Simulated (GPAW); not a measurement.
Crystal: TiAl.

```xyz
2
Lattice="2.8673 0.0000 0.0000 -1.4336 2.4831 0.0000 0.0000 0.0000 4.6781" Properties=species:S:1:pos:R:3 pbc="T T T"
Ti    0.0000    0.0000    0.0000
Al    0.0000    1.6554    2.3390
```

The cell comes from a database or a generator and needn't be the stable form of this composition.

* Program: GPAW 26.7.0
* Task: relaxation of cell and atoms
* Functional: PBEsol
* Potentials or basis: PAW data sets generated in the run's folder for this functional
* Cutoff: 600 eV
* Basis: pw
* k mesh: 9 × 9 × 5
* Occupations: fermi-dirac, width 0.05 eV
* Spin: no spin polarisation

At the start: pressure -3.0 GPa; volume 16.65 Å³/atom.

How do energy, volume and symmetry change on relaxing?

Over 3 steps the energy falls by 3.3 meV/atom and the volume is 16.18 Å³/atom (-2.8 %); space group P-6m2 (No. 187, to 0.05 Å).

The path:
| step | energy change (eV) | largest force (eV/Å) | pressure (GPa) | volume (Å³) |
| --- | --- | --- | --- | --- |
| 1 | 0.0000 | 0.0000 | -3.05 | 33.31 |
| 2 | -0.0033 | 0.0000 | -2.35 | 33.08 |
| 3 | -0.0067 | 0.0000 | 0.06 | 32.36 |

Final structure:
```xyz
2
Lattice="2.8419 0.0000 0.0000 -1.4209 2.4612 0.0000 0.0000 0.0000 4.6268" Properties=species:S:1:pos:R:3 pbc="T T T"
Ti    0.0000    0.0000    0.0000
Al    0.0000    1.6408    2.3134
```

Caveat: the real-space grid changes only in steps as the cell moves.

Time and hardware: the PBEsol cell relaxation behind this (2 atoms in its input) took 51 s on one thread of Intel Xeon Platinum 8259CL (Skylake/Cascade Lake). The host was shared, so the time is rough.
